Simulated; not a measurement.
This script for a convergence test of the k-point mesh of GaAs, space group Imm2 with the program's Python interface holds a mistake.

`gaas.cif`
```cif
data_GaAs
_cell_length_a 3.907854
_cell_length_b 3.907854
_cell_length_c 3.907854
_cell_angle_alpha 101.29046
_cell_angle_beta 95.33381
_cell_angle_gamma 135.33744
_symmetry_space_group_name_H-M 'P 1'
_symmetry_Int_Tables_number 1
loop_
_symmetry_equiv_pos_as_xyz
'x, y, z'
loop_
_atom_site_label
_atom_site_type_symbol
_atom_site_fract_x
_atom_site_fract_y
_atom_site_fract_z
Ga1 Ga    0.602063    0.102063    0.500000
As2 As    0.952416    0.952416    0.000000
```

Script `kconv_gaas.py`:
```python
# -*- coding: utf-8 -*-
"""Convergence of GaAs with the k-point mesh."""

import dft
from ase.io import read
from tabulate import tabulate


def main():
    atoms = read("gaas.cif")
    structure = dft.Crystal.from_ase(atoms)

    job = (
        structure.calculation()
        .eigensolver("davidson")
        .functional("r2scan")
        .basis(750)
        .occupations("Fixed")
        .scf(extra_bands=6)
        .forces()
        .stress()
    )

    rows = []
    for value in [(3, 3, 3), (4, 4, 4), (5, 5, 5), (7, 7, 7), (9, 9, 9), (11, 11, 11)]:
        summary = job.kpoints(mesh=value).run().report
        rows.append((value, summary["free_energy_ev"] / len(summary["lattice"]["sites"]), summary["n_iterations"], sum(summary["stress_gpa"][i][i] for i in range(3)) / 3, max(abs(f) for row in summary["forces_ev_ang"] for f in row), summary["n_kpoints"]))

    print(tabulate(rows, headers=["mesh", "F/atom (eV)", "iterations", "P (GPa)", "max component (eV/A)", "k-points"], floatfmt=".4f", tablefmt="grid"))

    # the last row is the reference
    for row in rows[:-1]:
        shift = 1000 * (row[1] - rows[-1][1])
        print(f"{row[0]}: {shift:+.2f} meV/atom" + ("  (within 2 meV)" if abs(shift) < 2 else ""))


if __name__ == "__main__":
    main()
```

Running `python kconv_gaas.py` prints:
```text
RunWarning: iter 1: σ=0 fill of 14 bands saw a band overlap (occupied 11.7343 eV > unoccupied 7.1516 eV) — on an unconverged iterate often a transient of an unconverged empty band; one that stands at the close is told there (band_overlap_at_count); if the run fails to converge, the spectrum is likely genuinely metallic at σ=0 — use a smearing of finite width or the tetrahedron method (which not every kind of run takes: see the entry of scf.occupations.method in the input reference), with at [...]
RunWarning: the bands overlap at the fill by count (14 filled at each k-point of a channel): the highest filled level, 11.794759 eV at k-index 1, stands 4.5939 eV over the lowest empty one, 7.200811 eV at k-index 5, so that a fill of the lowest levels lies lower and no gap is reported. A metal, or a carrier in a host's bands, wants a smearing of finite width or the tetrahedron method (`scf.occupations.method`). A defect's level that its images broaden is meant whole, and this fill is then the [...]
+--------------+---------------+--------------+-----------+------------------------+------------+
| mesh         |   F/atom (eV) |   iterations |   P (GPa) |   max component (eV/A) |   k-points |
+==============+===============+==============+===========+========================+============+
| (3, 3, 3)    |    -4327.0675 |            7 |    0.7653 |                 0.0629 |          8 |
+--------------+---------------+--------------+-----------+------------------------+------------+
| (4, 4, 4)    |    -4326.9976 |            7 |    0.6608 |                 0.2129 |         18 |
+--------------+---------------+--------------+-----------+------------------------+------------+
| (5, 5, 5)    |    -4326.9875 |            7 |    2.1239 |                 0.1628 |         27 |
+--------------+---------------+--------------+-----------+------------------------+------------+
| (7, 7, 7)    |    -4326.9921 |            7 |    1.9795 |                 0.1594 |         64 |
+--------------+---------------+--------------+-----------+------------------------+------------+
| (9, 9, 9)    |    -4326.9984 |            7 |    1.8990 |                 0.1584 |        125 |
+--------------+---------------+--------------+-----------+------------------------+------------+
| (11, 11, 11) |    -4326.9982 |            7 |    1.9143 |                 0.1551 |        216 |
+--------------+---------------+--------------+-----------+------------------------+------------+
(3, 3, 3): -69.34 meV/atom
(4, 4, 4): +0.63 meV/atom  (within 2 meV)
(5, 5, 5): +10.74 meV/atom
(7, 7, 7): +6.12 meV/atom
(9, 9, 9): -0.15 meV/atom  (within 2 meV)
```
(Warnings from the package without file and line, shortened, repeats left out.)

The script ran to its end, but the result can't be trusted. Why?

The fault: fixed occupations, though the bands overlap at this level of theory. The correction:

```diff
--- before
+++ after
@@ -17,3 +17,3 @@
         .basis(750)
-        .occupations("Fixed")
+        .occupations("fermi_dirac", width=0.05)
         .scf(extra_bands=6)
```

The mended script runs so:

```console
$ python kconv_gaas.py
+--------------+---------------+--------------+-----------+------------------------+------------+
| mesh         |   F/atom (eV) |   iterations |   P (GPa) |   max component (eV/A) |   k-points |
+==============+===============+==============+===========+========================+============+
| (3, 3, 3)    |    -4327.4951 |            7 |   -3.8235 |                 0.0068 |          8 |
+--------------+---------------+--------------+-----------+------------------------+------------+
| (4, 4, 4)    |    -4327.4227 |            7 |   -4.0257 |                 0.0785 |         18 |
+--------------+---------------+--------------+-----------+------------------------+------------+
| (5, 5, 5)    |    -4327.3049 |            7 |   -2.7333 |                 0.0388 |         27 |
+--------------+---------------+--------------+-----------+------------------------+------------+
| (7, 7, 7)    |    -4327.4052 |            8 |   -2.3790 |                 0.0356 |         64 |
+--------------+---------------+--------------+-----------+------------------------+------------+
| (9, 9, 9)    |    -4327.3891 |            8 |   -2.8901 |                 0.0665 |        125 |
+--------------+---------------+--------------+-----------+------------------------+------------+
| (11, 11, 11) |    -4327.3816 |            8 |   -2.6029 |                 0.0394 |        216 |
+--------------+---------------+--------------+-----------+------------------------+------------+
(3, 3, 3): -113.57 meV/atom
(4, 4, 4): -41.16 meV/atom
(5, 5, 5): +76.72 meV/atom
(7, 7, 7): -23.58 meV/atom
(9, 9, 9): -7.50 meV/atom
```

What to keep in mind:
- Pressure is positive in compression.
- The structure comes from a database of computed cells and needn't be a stable or known phase.
- Shifts are counted from the finest mesh, which is itself no proven limit.
- Processor time in the engine: 2.6 min on 1 thread of Intel(R) Xeon(R) Processor @ 2.30GHz (shared host), peak memory 0.96 GiB.
